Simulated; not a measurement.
HfPt, DFT, PBEsol, all-electron LAPW, scalar-relativistic, run on 1 thread of Intel(R) Xeon(R) 6975P-C (Granite Rapids) on a shared host.

The geometry is COD entry 1522741, unchecked; take it as a test cell. The listed cell was then made from it by scaling, straining or moving an atom.

Command: `dft run input.yaml --threads 1 --pin off --max-ram 3072MiB --backend cpu --events-out ev --progress --plain --runs-dir out`

```yaml
crystal:
  lattice:
    - [3.23, 0.0, 0.0]
    - [0.0, 3.23, 0.0]
    - [0.0, 0.0, 3.2623]
  atoms:
    - { symbol: Hf, position: [0.0, 0.0, 0.0] }
    - { symbol: Pt, position: [0.5, 0.5, 0.5] }
kpoints:
  mp_grid: { grid: [11, 11, 11] }
  band_path:
    path:
      - [0.0, 0.0, 0.0]
      - [0.0, 0.5, 0.0]
      - [0.5, 0.5, 0.0]
      - [0.0, 0.0, 0.0]
      - [0.0, 0.0, 0.5]
      - [0.0, 0.5, 0.5]
      - [0.5, 0.5, 0.5]
      - [0.0, 0.0, 0.5]
      - [0.0, 0.5, 0.0]
    npoints: 5
scf:
  occupations: { method: fermi_dirac, width: 0.03 }
hamiltonian:
  xc: pbesol
  pseudopotentials: { kind: all_electron, lapw: { basis_error: 0.001 } }
output:
  forces: true
  stress: true
  eigenvalues: true
```

How large is the problem that the program sets up?

126 irreducible k-points, 357 plane waves at Γ, 51 bands.

About how long does it take, and how much memory does it use?

41 s of wall time for 12 SCF iterations, with a peak of 0.71 GiB. Times on shared machines scatter by tens of per cent.
